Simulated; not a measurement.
## Strain response of In2Pt

These are results of an electronic-structure code, DFT PBE, scalar-relativistic, plane waves, PAW, not measurements. (420 eV cutoff, 8×8×6 k-mesh, Gaussian smearing of 0.10 eV, no spin polarisation)

Reference structure (relaxed):

```
In Pt
1.0
     3.23839    3.23839    0.00000
    -3.23839    3.23839    0.00000
     0.00000    0.00000    6.47679
In Pt
4 2
Direct
  0.00000 0.50000 0.75000
  0.50000 0.00000 0.75000
  0.50000 0.00000 0.25000
  0.00000 0.50000 0.25000
  0.00000 0.00000 0.00000
  0.50000 0.50000 0.50000
```

Deformation: all cell vectors scaled alike, the atoms relaxed, all within the symmetry that the strain leaves. Energies are extrapolated to zero smearing. On this cell's mesh the reference holds a stress of up to 0.16 GPa.

Spin–orbit coupling is left out, which can shift energies with elements as heavy as these.

| strain (%) | ΔE (meV/atom) | a (Å) | b (Å) | c (Å) |
| --- | --- | --- | --- | --- |
| -4.5 | 143.6 | 4.374 | 4.374 | 6.185 |
| -3.0 | 59.6 | 4.442 | 4.442 | 6.282 |
| -1.5 | 13.9 | 4.511 | 4.511 | 6.380 |
| +0.0 | 0.0 | 4.580 | 4.580 | 6.477 |
| +1.5 | 12.0 | 4.648 | 4.648 | 6.574 |
| +3.0 | 44.7 | 4.717 | 4.717 | 6.671 |
| +4.5 | 94.2 | 4.786 | 4.786 | 6.768 |

Question: What stiffness (1/V) d²E/dε² at zero strain does a cubic fit over all points give?

Answer: A cubic fit gives (1/V) d²E/dε² = 832 GPa at zero strain (nine times the bulk modulus at fixed shape).

Timing: 7 of the runs behind this (PBE single point; inputs of 6 atoms) took 16 to 30 s of wall time each (median 19 s), on one thread (processor not recorded). The program was a development build.
